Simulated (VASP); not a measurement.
The system is GaP.

```xyz
8
Lattice="-1.9430 3.3654 0.0000 -5.8290 -3.3654 0.0000 1.9430 1.1218 6.4308" Properties=species:S:1:pos:R:3 pbc="T T T"
Ga   -5.8197   -1.0929    1.9744
Ga   -3.9001    2.2191    1.9398
Ga    0.0226    2.2443    4.4729
Ga   -1.9724   -1.1039    4.4914
P    -3.8897   -0.0048    1.1103
P    -1.9425    3.3653    1.1087
P    -1.9363    1.1009    5.3154
P    -5.8211    1.1245    5.3102
```

The cell comes from a database or a generator and needn't be the stable form of this composition.

The cell isn't the ideal one: all atoms moved at random, sigma 0.02 Å a component.

- Program: VASP 6.6.1
- Task: relaxation of cell and atoms
- Functional: PBE
- Potentials or basis: VASP PAW PBE potentials, release 64 (Ga_d, P)
- Cutoff: 600 eV
- k mesh: 5 × 3 × 3
- Occupations: gaussian, width 0.05 eV
- Spin: no spin polarisation

At the start: pressure 0.1 GPa; volume 21.03 Å³/atom.

Where does the relaxation end?

Over 21 steps the energy falls by 5.8 meV/atom; space group R-3m (No. 166, to 0.05 Å).

The path:
```
step  energy change (eV)  largest force (eV/Å)  pressure (GPa)  volume (Å³)
   1              0.0000                0.7305            0.08       168.20
   2             -0.0388                0.1941           -0.02       168.46
   3             -0.0388                0.1860           -0.01       168.45
   4             -0.0454                0.0737           -0.16       168.45
   5             -0.0456                0.0450           -0.14       168.45
   6             -0.0461                0.0264            0.05       168.01
   7             -0.0461                0.0265            0.02       168.02
   8             -0.0462                0.0150            0.00       168.06
   9             -0.0462                0.0186            0.00       168.09
  10             -0.0462                0.0310           -0.04       168.14
  11             -0.0463                0.0262            0.02       168.11
  12             -0.0463                0.0190           -0.06       168.18
  13             -0.0464                0.0182           -0.07       168.22
  14             -0.0464                0.0169           -0.10       168.29
  15             -0.0464                0.0170           -0.01       168.26
  16             -0.0465                0.0179            0.02       168.22
  17             -0.0465                0.0209            0.04       168.14
  18             -0.0465                0.0198           -0.05       168.17
  19             -0.0465                0.0206            0.01       168.15
  20             -0.0466                0.0133           -0.01       168.15
  21             -0.0466                0.0093            0.00       168.13
```

Final structure:
```yaml
crystal:
  lattice:
    - [-1.94548, 3.36952, 0.00007]
    - [-5.81667, -3.35815, 0.01071]
    - [1.93000, 1.11439, 6.43033]
  atoms:
    - { symbol: Ga, position: [0.50047, 0.93538, 0.30686] }
    - { symbol: Ga, position: [0.99982, 0.43560, 0.30648] }
    - { symbol: Ga, position: [0.49983, 0.06441, 0.69351] }
    - { symbol: Ga, position: [0.99987, 0.56460, 0.69310] }
    - { symbol: P, position: [0.49971, 0.55731, 0.17185] }
    - { symbol: P, position: [0.00036, 0.05741, 0.17252] }
    - { symbol: P, position: [0.50002, 0.44257, 0.82751] }
    - { symbol: P, position: [0.99991, 0.94272, 0.82817] }
```

Caveat: an odd mesh through Γ misses points on the zone boundary, where band edges often lie.

Run time: the PBE cell relaxation behind this (8 atoms in its input) needed 15 min of wall time on one MPI rank of Intel Xeon 6975P-C (Granite Rapids). The command was `mpirun -np 1 vasp_std > vasp.out`. The host was shared with other jobs.
